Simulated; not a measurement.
**HgF₂: what each run costs**

Cell: 3 atoms, space group Fm-3m, a = 3.917 Å, b = 3.917 Å, c = 3.917 Å, α = 60.00°, β = 60.00°, γ = 60.00°.

All runs are DFT with the program on 1 thread of Arm Neoverse V1 (aarch64; 8 cores open to the job, memory cap 3.0 GiB, no GPU), a shared host.

Question: Rank the runs by wall time, shortest first.
A. relaxation of the ions, PBE, 420 eV, 6×6×6 k-points, smearing 0.02 eV
B. core holes on 2 sites, PBE, 420 eV, 3×3×3 k-points, fixed occupations, 24 atoms
C. dielectric tensor by linear response, PBE, 420 eV, 6×6×6 k-points, fixed occupations

Answer: A (3.1 s, 0.35 GiB), C (11 s, 0.35 GiB), B (2.7 min, 1 GiB).
